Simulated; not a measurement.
**MoPt under changes of volume**

One of the cells (15.605 Å³/atom); the others are scaled copies at fixed shape and fractional positions:

```
Pt Mo
1.0
     2.82147    0.00000    0.00000
    -1.41074    2.44347    0.00000
     0.00000    0.00000    4.52709
Pt Mo
1 1
Direct
  0.33333 0.66667 0.50000
  0.66667 0.33333 0.00000
```

The cell comes from a database or a generator and needn't be the stable form of this composition.

```yaml
Program: an electronic-structure code
Functional: PBE
Potentials_or_basis: all-electron LAPW, scalar-relativistic
Cutoff: 279 eV (chosen from the basis error)
Basis_error_allowed: 0.0005 eV/atom
k_mesh: 11 × 11 × 6
Occupations: fermi-dirac, width 0.05 eV
Spin: no spin polarisation
```

```tsv
volume (Å³/atom)	energy over the lowest point (meV/atom)	pressure (GPa)
14.669	39.67	16.6
14.981	?	?
15.293	1.50	3.6
15.605	0.00	-1.9
15.917	8.52	-6.7
16.230	25.94	-11.0
16.542	51.26	-14.8
```

**Question.** What does the run at 14.981 Å³/atom give?

**Answer.** Energy over the lowest point 14.26 meV/atom; pressure 9.7 GPa.

Worked out: A Birch-Murnaghan fit of order 3 (a polynomial in V^(-2/3)) to the other rows has its minimum at 15.49 Å³/atom with B0 = V·E''(V) = 266 GPa and B' = 4.9 at fixed shape and positions, which overstates the stiffness. It gives 14.25 meV/atom at 14.981 Å³/atom, against the run's 14.26, and -dE/dV = 9.7 GPa, against 9.7.

Energies are extrapolated to zero smearing.

Time and hardware: 7 timed runs behind this (PBE single point; inputs of 2 atoms) took 53 to 58 s of wall time each (median 56 s), on one thread of Intel Xeon Platinum 8259CL (Skylake/Cascade Lake). Launch command: `dft run input.yaml --threads 1 --pin off --max-ram 3072MiB --backend cpu --events-out ev --progress --plain --runs-dir out`. The hosts were shared, so the times are rough. The program was a development build.
